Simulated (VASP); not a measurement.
LaMnSbO:

```
La Mn Sb O
1.0
     4.32007    0.00000    0.00000
     0.00000    4.32007    0.00000
     0.00000    0.00000    9.72945
La Mn Sb O
2 2 2 2
Direct
  0.00000 0.50000 0.88575
  0.50000 0.00000 0.11425
  0.00000 0.00000 0.50000
  0.50000 0.50000 0.50000
  0.50000 0.00000 0.68878
  0.00000 0.50000 0.31122
  0.50000 0.50000 0.00000
  0.00000 0.00000 0.00000
```

The cell is a database's computed one.

Program: VASP 6.6.1. Alike in all runs: task electric field gradients; potentials or basis VASP PAW PBE potentials, release 64 (La, Mn_pv, Sb, O); cell as given; k mesh 8 × 8 × 4; cutoff (eV) 520; smearing fermi-dirac 0.05 eV.

Question: Order these runs on this cell by their pressure, lowest first.
A. level PBEsol; spin off
B. level PBEsol+U; spin collinear, ferromagnetic start; U Mn d U = 6 eV
C. level PBEsol+U; spin collinear, ferromagnetic start; U Mn d U = 2 eV
D. level PBEsol; spin collinear, ferromagnetic start

Answer: A (-14.0 GPa), D (-6.8 GPa), C (-4.4 GPa), B (-2.2 GPa).

Caveats: the PAW data sets were made with another functional, which shifts forces and pressure a little.

Cost: 4 timed runs behind this (inputs of 8 atoms) took 9.6 to 16 min of wall time each, on one MPI rank of Intel Xeon 6975P-C (Granite Rapids). Launch command: `mpirun -np 1 vasp_std > vasp.out`. The hosts were shared, so the times are rough.
